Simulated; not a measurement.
## LaSi$_{3}$Ir from LDA upwards

The starting cell is an entry of the Crystallography Open Database (1984):

```
La Si Ir
1.0
    -2.13900    2.13900    4.91500
     2.13900   -2.13900    4.91500
     2.13900    2.13900   -4.91500
La Si Ir
1 3 1
Direct
  0.00000 0.00000 0.00000
  0.76150 0.26150 0.50000
  0.26150 0.76150 0.50000
  0.41120 0.41120 0.00000
  0.65530 0.65530 0.00000
```

Atoms and cell were relaxed at zero pressure with plane-wave PAW DFT (one set of PAW datasets, made under PBE, for all functionals; 420 eV, r2SCAN 500 eV; 8×8×8 Γ-centred mesh, fermi-dirac occupations of width 0.100 eV; no spin polarisation, no spin-orbit coupling, no dispersion correction), keeping the symmetry (I4mm, No. 107).

Task: Which functional gives the smallest cell, and how wide is the spread?

Result: The relaxed conventional cells:

```json
{"functional": "LDA", "a (Å)": "4.233", "c (Å)": "9.753", "volume (Å³/atom)": "17.47", "formation energy (eV/atom)": "-0.912"}
{"functional": "PBEsol", "a (Å)": "4.256", "c (Å)": "9.810", "volume (Å³/atom)": "17.77", "formation energy (eV/atom)": "-0.915"}
{"functional": "PBE", "a (Å)": "4.300", "c (Å)": "9.891", "volume (Å³/atom)": "18.29", "formation energy (eV/atom)": "-0.853"}
{"functional": "r2SCAN", "a (Å)": "4.288", "c (Å)": "9.870", "volume (Å³/atom)": "18.15", "formation energy (eV/atom)": "-0.893"}
{"functional": "the entry", "a (Å)": "4.278", "c (Å)": "9.830", "volume (Å³/atom)": "17.99", "formation energy (eV/atom)": "–"}
```

LDA gives the smallest volume and PBE the largest, 4.7 % more, the usual order, since LDA overbinds and PBE's gradient terms loosen the lattice. Against the entry's volume: LDA -2.9 %, PBEsol -1.2 %, PBE +1.7 %, r2SCAN +0.9 %; r2SCAN and PBEsol come about as near. The formation energies span 0.06 eV an atom.

Caveats: each relaxation keeps the start's symmetry, so a distorted cell may lie lower; computed cells are at 0 K with fixed nuclei, while the entry holds thermal expansion, often some tenths of a per cent in volume and more in soft crystals; no spin-orbit coupling, which moves formation energies of heavy elements; formation energies are at zero smearing against the elements' usual phases under the same functional, gases as free molecules, uncorrected.

Run times: 5 timed runs behind this (inputs of 5 atoms) took 55 to 69 s of wall time each (median 57 s), on 2 threads of AMD EPYC 9R14 (Zen 4) or Arm Neoverse V2. Launch command: `dft run input.yaml --threads 2 --pin off --max-ram 5632MiB --backend cpu --events-out ev --progress --plain --runs-dir out`. The hosts were shared, and the program was a development build.
